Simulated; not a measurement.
AlGaN2: from supercell energies to defect levels (Cu on the Ga site)

The calculation used an electronic-structure code, DFT PBE, scalar-relativistic, plane waves, PAW. (420 eV cutoff, 2×2×2 k-mesh, shifted by half a step, Gaussian smearing of 0.01 eV, collinear spin)

Host crystal, relaxed:

```
Al Ga N
1.0
     3.16827    0.00000    0.00000
     0.00000    3.16827    0.00000
     0.00000    0.00000    4.46314
Al Ga N
1 1 2
Direct
  0.50000 0.50000 0.50000
  0.00000 0.00000 0.00000
  0.50000 0.00000 0.73827
  0.00000 0.50000 0.26173
```

The Cu on the Ga site was set at (0.000, 0.000, 0.000) of the host cell, in a supercell of 32 sites (358 Å³), relaxed at fixed cell in each charge q, from a start with the atoms near it displaced at random. The host's Kohn–Sham gap is 2.65 eV and its static dielectric constant 9.6 (mean). For each charge: the supercell's free energy over the neutral one with q electrons exchanged at the valence band top, F(q) − F(0) + qE_v; the image-charge term; and the term that aligns the potential far from the defect with the host's.

```tsv
q	F(q) − F(0) + qE_v (eV)	image charge (eV)	alignment (eV)
+1	-0.326	0.304	-0.021
0	0.000	0.000	0.000
-1	0.775	0.304	0.028
```

Add the terms and find the levels between neighbouring charges, ε(q/q′) = [A(q′) − A(q)]/(q − q′), with and without the two corrections.

A(q): -0.044 eV for +1, 0.000 eV for 0, 1.107 eV for -1.
| level | corrected (eV over E_v) | uncorrected (eV) |
| --- | --- | --- |
| (+1/0) | 0.04 | 0.33 |
| (0/-1) | 1.11 | 0.78 |

As a check, a point charge in a simple cubic cell of this volume has q²αe²/(2εL) = 0.298 q² eV (e² = 14.40 eV Å, α = 2.837, L = 7.10 Å); the shape of the real cell can change it somewhat. The term grows as q², so it pushes donor levels down and acceptor levels up. The program doubts the alignment for q = +1, -1, so levels beside it are uncertain by about that term.

Which of these charges is lowest with the Fermi level at the valence band top, at mid-gap and at the conduction band bottom?

The line A(q) + qE_F that lies lowest gives the charge: +1 at E_F = 0.00 eV, -1 at E_F = 1.32 eV, -1 at E_F = 2.65 eV. In charge -1 the cell has partly filled levels, from a carrier spread over the host's bands, a defect level that the small cell broadens into a band, or a degenerate defect level, so the levels beside it are doubtful. Charges beyond those computed could lie lower near the band edges.

The neutral defect forms at 4.04 eV with atoms taken from and returned to the elements. What are the formation energies at those three Fermi levels, and what share of sites would hold the defect at 1200 K with E_F at mid-gap, if the host still stood at that temperature?

E_f = E_f(0) + A(q) + qE_F = 4.00, 3.83, 2.50 eV. In the dilute limit the share is exp(−E_f/k_BT) = exp(−3.825/0.1034) = 8.6×10⁻¹⁷, leaving out degeneracy and vibrational entropy. Both elements stand at their elemental potentials, a limit that the host or competing compounds often put out of reach. The small cell and the narrow Kohn–Sham gap leave errors of tenths of an eV or more, which change the share by orders of magnitude.

Timing: 8 of the runs behind this needed 1.9 to 65 s of wall time each (median 20 s), on 1 to 4 threads of Arm Neoverse N1 or Intel Xeon 6975P-C (Granite Rapids), where recorded. Among them: PBE single point, 12 s on 4 threads; PBE relaxation (3 runs), 49 to 65 s each on 4 threads. Launch command of the longest: `dft run input.yaml --threads 4 --pin off --max-ram 10240MiB --backend cpu --events-out ev --progress --plain --runs-dir out`. The times give a sense of scale, and aren't a controlled comparison. Some machines were shared, and the program was a development build.
